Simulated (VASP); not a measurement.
# ScGa3 (Pm-3m) in VASP: further runs, part 2 of 2

VASP 6.6.1. Earlier steps stand in the parts before.

### Step 3. Single point, PBE

Input file run.py:

```python
from ase import Atoms
from ase.calculators.vasp import Vasp
from ase.dft.bandgap import bandgap

atoms = Atoms(
    ['Ga', 'Ga', 'Ga', 'Sc'],
    cell=[[4.095, 0.0, 0.0], [0.0, 4.095, 0.0], [0.0, 0.0, 4.095]],
    scaled_positions=[[0.5, 0.5, 0.0], [0.5, 0.0, 0.5], [0.0, 0.5, 0.5], [0.0, 0.0, 0.0]],
    pbc=True,
)
calc = Vasp(
    directory='calc',
    xc='pbe',
    pp='PBE',
    setups='gw',
    prec='Accurate',
    encut=550,
    ediff=1e-06,
    ismear=0,
    sigma=0.05,
    lreal=False,
    lasph=True,
    nelm=80,
    algo='Normal',
    isif=2,
    lwave=False,
    lcharg=False,
    kpts=[7, 7, 7],
    gamma=True,
)
atoms.calc = calc

print('energy (eV):', atoms.get_potential_energy())
print('free energy (eV):', atoms.get_potential_energy(force_consistent=True))
print('forces (eV/A):')
print(atoms.get_forces())
print('stress (eV/A^3, Voigt):', atoms.get_stress())
print('Fermi level (eV):', calc.get_fermi_level())
gap, top, bottom = bandgap(calc)
print('band gap (eV):', gap, 'from (spin, k, band)', top, 'to', bottom)
```

Potentials or basis: VASP PAW PBE potentials, release 64 (Ga_d_GW, Sc_sv_GW).

On the command line:

```console
python run.py
```

Run time: 34 s. Hardware: 1 thread of AMD EPYC 9R45 (Zen 5), shared host; peak memory 0.18 GiB.

Results (log left out):

* Free energy: -19.3392 eV
* Pressure: 0.3 GPa
* Band gap on the k mesh: none (metal or under the smearing width)

Levels at points of the mesh, in eV from the Fermi level:
| k point | band 22 | band 23 | band 24 | band 25 | band 26 | band 27 | band 28 | band 29 |
| --- | --- | --- | --- | --- | --- | --- | --- | --- |
| (0.00, 0.00, 0.00) | -3.14 | -1.93 | -1.93 | -1.93 | 1.74 | 1.74 | 1.74 | 3.07 |

### Step 4. Relaxation of cell and atoms, PBEsol, spin-orbit coupling, no magnetisation

Input file run.py:

```python
from ase.calculators.vasp import Vasp
from ase.filters import FrechetCellFilter
from ase.io import read
from ase.optimize import BFGS

atoms = read('ScGa3.cif')
calc = Vasp(
    directory='calc',
    xc='pbesol',
    pp='PBE',
    setups='recommended',
    prec='Accurate',
    encut=600,
    ediff=1e-07,
    ismear=1,
    sigma=0.2,
    lreal=False,
    lasph=True,
    nelm=60,
    algo='Normal',
    isif=2,
    lwave=False,
    lcharg=False,
    lorbit=11,
    lsorbit=True,
    gga_compat=False,
    lmaxmix=4,
    kpts=[5, 5, 5],
    gamma=True,
)
atoms.calc = calc
opt = BFGS(FrechetCellFilter(atoms), trajectory='relax.traj')
converged = opt.run(fmax=0.01, steps=40)
print('converged:', converged)

print('energy (eV):', atoms.get_potential_energy())
print('free energy (eV):', atoms.get_potential_energy(force_consistent=True))
print('forces (eV/A):')
print(atoms.get_forces())
print('stress (eV/A^3, Voigt):', atoms.get_stress())
print('Fermi level (eV):', calc.get_fermi_level())
print('cell (A, degrees):', atoms.cell.cellpar())
print('volume (A^3):', atoms.get_volume())
print('scaled positions:')
print(atoms.get_scaled_positions())
```

Input file ScGa3.cif:

```cif
data_ScGa3
_cell_length_a 4.09500000
_cell_length_b 4.09500000
_cell_length_c 4.09500000
_cell_angle_alpha 90.00000000
_cell_angle_beta 90.00000000
_cell_angle_gamma 90.00000000
_space_group_name_H-M_alt 'P1'
_space_group_name_Hall 'P 1'
_space_group_IT_number 1
loop_
_space_group_symop_operation_xyz
'x,y,z'
loop_
_atom_site_label
_atom_site_type_symbol
_atom_site_symmetry_multiplicity
_atom_site_Wyckoff_symbol
_atom_site_fract_x
_atom_site_fract_y
_atom_site_fract_z
_atom_site_occupancy
Ga1 Ga 1 a 0.5000000000 0.5000000000 0.0000000000 1
Ga2 Ga 1 a 0.5000000000 0.0000000000 0.5000000000 1
Ga3 Ga 1 a 0.0000000000 0.5000000000 0.5000000000 1
Sc1 Sc 1 a 0.0000000000 0.0000000000 0.0000000000 1
```

Potentials or basis: VASP PAW PBE potentials, release 64 (Ga_d, Sc_sv).

On the command line:

```console
python run.py
```

The log of the run:

```text
Step     Time          Energy          fmax
BFGS:    0 --:--:--      -18.886350        0.327660
BFGS:    1 --:--:--      -18.890677        0.297399
BFGS:    2 --:--:--      -18.909491        0.017780
BFGS:    3 --:--:--      -18.909561        0.000222
converged: True
energy (eV): -18.90980383
free energy (eV): -18.90956082
forces (eV/A):
[[ 0. -0. -0.]
 [-0.  0.  0.]
 [ 0.  0. -0.]
 [ 0.  0. -0.]]
stress (eV/A^3, Voigt): [ 1.33979736e-05  1.33979736e-05  1.33979736e-05 -5.04838224e-07
 -5.05537273e-07 -5.04838224e-07]
Fermi level (eV): 6.67603215
cell (A, degrees): [ 4.04606501  4.04606501  4.04606501 89.99996864 89.99996838 89.99996864]
volume (A^3): 66.23668219261315
scaled positions:
[[5.00000000e-01 5.00000000e-01 5.57952530e-18]
 [5.00000000e-01 0.00000000e+00 5.00000000e-01]
 [7.31542896e-21 5.00000000e-01 5.00000000e-01]
 [6.03056788e-20 1.77150548e-20 1.08719648e-20]]
```

OUTCAR:

```text
ENCUT = 600.000000
   EDIFF = 1.00e-07
   GGA = PS
   PREC = Accurate
   ISIF = 2
   ISMEAR = 1
   LORBIT = 11
   NELM = 60
   LASPH = .TRUE.
   LSORBIT = .TRUE.
   LREAL = .FALSE.

 ion  position               nearest neighbor table
   1  0.500  0.500  0.000-   3 2.86   3 2.86   4 2.86   4 2.86   2 2.86   2 2.86   4 2.86   4 2.86
                             2 2.86   2 2.86   3 2.86   3 2.86
   2  0.500  0.000  0.500-   4 2.86   4 2.86   3 2.86   3 2.86   1 2.86   1 2.86   3 2.86   3 2.86
                             1 2.86   1 2.86   4 2.86   4 2.86
[... 1833 lines left out ...]
--------------------------------------------------
tot          4.998   8.427  31.163  44.588

 magnetization (x)

# of ion       s       p       d       tot
------------------------------------------
    1       -0.000  -0.000   0.000   0.000
    2       -0.000   0.000   0.000   0.000
    3       -0.000  -0.000   0.000  -0.000
    4        0.000   0.000  -0.000  -0.000
--------------------------------------------------
tot         -0.000  -0.000   0.000  -0.000

 magnetization (y)

# of ion       s       p       d       tot
------------------------------------------
    1       -0.000   0.000   0.000   0.000
    2       -0.000  -0.000   0.000  -0.000
    3       -0.000  -0.000   0.000   0.000
    4        0.000   0.000  -0.000  -0.000
--------------------------------------------------
tot         -0.000  -0.000   0.000  -0.000

 magnetization (z)

# of ion       s       p       d       tot
------------------------------------------
    1       -0.000  -0.000   0.000  -0.000
    2       -0.000  -0.000   0.000   0.000
    3       -0.000   0.000   0.000   0.000
    4        0.000   0.000  -0.000  -0.000
--------------------------------------------------
tot         -0.000  -0.000   0.000  -0.000
```

INCAR:

```text
ENCUT = 600.000000
SIGMA = 0.200000
EDIFF = 1.00e-07
ALGO = Normal
GGA = PS
PREC = Accurate
ISIF = 2
ISMEAR = 1
LMAXMIX = 4
LORBIT = 11
NELM = 60
LASPH = .TRUE.
LCHARG = .FALSE.
LWAVE = .FALSE.
LSORBIT = .TRUE.
GGA_COMPAT = .FALSE.
LREAL = .FALSE.
```

It took 11 min on 1 thread of AMD EPYC 9R45 (Zen 5), shared host; peak memory 0.38 GiB.

Results:

| Item | Value |
| --- | --- |
| Free energy | -18.9096 eV |
| Relaxed volume | 16.56 Å³/atom |
| Relaxed cell | a = 4.046 Å, b = 4.046 Å, c = 4.046 Å, α = 90.00°, β = 90.00°, γ = 90.00° |
| Space group after relaxing (to 0.05 Å) | Pm-3m (No. 221) |
| Energy gained by relaxing | 5.5 meV/atom |
| Ionic steps | 4 |
| Pressure after relaxing | 0.0 GPa |
| Valence electrons inside the program's atomic spheres | Ga 11.67; Sc 9.58 |

The path:
| step | energy change (eV) | largest force (eV/Å) | pressure (GPa) | volume (Å³) |
| --- | --- | --- | --- | --- |
| 1 | 0.0000 | 0.0000 | -3.06 | 68.67 |
| 2 | -0.0042 | 0.0000 | -2.79 | 68.43 |
| 3 | -0.0219 | 0.0000 | 0.17 | 66.11 |
| 4 | -0.0220 | 0.0000 | 0.00 | 66.24 |

Final structure:
```
Ga Sc
1.0
     4.04607    0.00000    0.00000
     0.00000    4.04607    0.00000
     0.00000    0.00000    4.04607
Ga Sc
3 1
Direct
  0.50000 0.50000 0.00000
  0.50000 0.00000 0.50000
  0.00000 0.50000 0.50000
  0.00000 0.00000 0.00000
```

Caveat: the PAW data sets were made with another functional, which shifts forces and pressure a little.
